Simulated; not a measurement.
# TcS2: the band gap up the ladder of functionals

An exercise on one series of results from a longer session: the logs are not shown, and one member is left open.

Program: an electronic-structure code. PAW datasets, plane waves. Spin-unpolarised throughout; all numbers are computed.

## Starting point

The cell was relaxed beforehand with r2SCAN+rVV10.

The symmetry is P-1 (No. 2, triclinic); a = 6.372 Å, b = 6.472 Å, c = 6.710 Å, α = 63.3°, β = 76.5°, γ = 61.1° in the conventional setting, 18.03 Å³ an atom. Around Tc lie 6 S at 2.32–2.46 Å; around Tc lie 6 S at 2.29–2.52 Å; around S lie 3 Tc at 2.45–2.46 Å; around S lie 3 Tc at 2.36–2.52 Å; around S lie 3 Tc at 2.32–2.33 Å.

Structure file:

```
Tc S
1.0
     6.37167   -0.00266   -0.00052
     3.13110    5.66362    0.08168
     1.56841    2.49364    6.02879
Tc S
4 8
Direct
  0.51141 0.28595 0.50233
  0.48859 0.71405 0.49767
  0.93760 0.30889 0.50868
  0.06240 0.69111 0.49132
  0.32111 0.18505 0.30327
  0.67889 0.81495 0.69673
  0.85701 0.16999 0.27734
  0.14299 0.83001 0.72266
  0.36114 0.68975 0.21410
  0.63886 0.31025 0.78590
  0.82439 0.71785 0.24210
  0.17561 0.28215 0.75790
```

The first run:

Contents of input.yaml:

```yaml
crystal:
  lattice:
    - [6.3716736223, -0.0026641804, -0.0005198452]
    - [3.1311036349, 5.6636174975, 0.0816779756]
    - [1.5684110096, 2.4936440929, 6.0287909659]
  atoms:
    - { symbol: Tc, position: [0.5114119714, 0.2859496052, 0.5023345301] }
    - { symbol: Tc, position: [0.4885880286, 0.7140503948, 0.4976654699] }
    - { symbol: Tc, position: [0.9375995111, 0.3088874996, 0.5086757546] }
    - { symbol: Tc, position: [0.0624004889, 0.6911125004, 0.4913242454] }
    - { symbol: S, position: [0.3211067715, 0.1850507246, 0.3032685269] }
    - { symbol: S, position: [0.6788932285, 0.8149492754, 0.6967314731] }
    - { symbol: S, position: [0.857014359, 0.1699891015, 0.2773406308] }
    - { symbol: S, position: [0.142985641, 0.8300108985, 0.7226593692] }
    - { symbol: S, position: [0.3611432375, 0.6897461483, 0.2140993994] }
    - { symbol: S, position: [0.6388567625, 0.3102538517, 0.7859006006] }
    - { symbol: S, position: [0.824394936, 0.7178453017, 0.2421006216] }
    - { symbol: S, position: [0.175605064, 0.2821546983, 0.7578993784] }
kpoints:
  mp_grid: { grid: [6, 6, 4] }
  band_path:
    path:
      - [[0.0, 0.0, 0.0], [-6.921875397766e-19, -1.914816859074e-18, 0.5]]
      - [[0.5, 3.474252330104e-17, 6.031779772904e-17], [0.0, 0.0, 0.0], [3.063453600701e-17, 0.5, 5.84779877346e-17]]
      - [[0.5, 0.5, 0.5], [0.0, 0.0, 0.0], [0.5, 0.5, 9.001885344941e-17]]
      - [[2.993991265238e-17, 0.5, 0.5], [0.0, 0.0, 0.0], [0.5, 9.079559916509e-17, 0.5]]
    npoints: 10
hamiltonian:
  xc: pbe
scf:
  occupations: { method: fermi_dirac, width: 0.02 }
  n_extra_bands: 7
output:
  forces: true
  stress: true
  eigenvalues: true
  write_density: true
  write_potential: true
  elf: true
  volumetric_format: npy
```

Among the steps run: Band structure with PBE; r2SCAN at the same geometry; Single point with HSE06; Single point with PBE+SOC; PBE0.

One of the session's tables, all rows but one given; the rest of the session is left out.

```
  level  gap (eV)
    PBE      0.94
 r2SCAN         ?
  HSE06      1.51
PBE+SOC      0.92
   PBE0      2.20
```

Estimate the missing values for r2SCAN.

**Answer.** gap (eV): 1.03. In the column «gap (eV)» it lies between PBE (0.94) and HSE06 (1.51).

Meshes: PBE 6×6×4, r2SCAN 6×6×4, HSE06 4×4×4, PBE+SOC 6×6×4, PBE0 4×4×4

Against HSE06, PBE is short by 0.57 eV, at 62 % of it, and r2SCAN 68 %. PBE0 lies 0.68 eV above HSE06, which differs from it by screening the long-range exchange.

Limits of these values: Warnings in the runs' records: stress scf threshold loose, stress exchange threshold loose.

Cost: 5 timed runs behind this (inputs of 12 atoms) needed 23 s to 4.4 min of wall time each (median 49 s), on one NVIDIA H100 GPU, with 2 threads of AMD EPYC 7R13 (Zen 3). Among them: r2SCAN single point, 23 s; PBE band structure, 30 s; HSE06 single point, 3.9 min; PBE0 single point, 4.4 min. The times give a sense of scale, and aren't a controlled comparison. The hosts were shared, and the program was a development build.
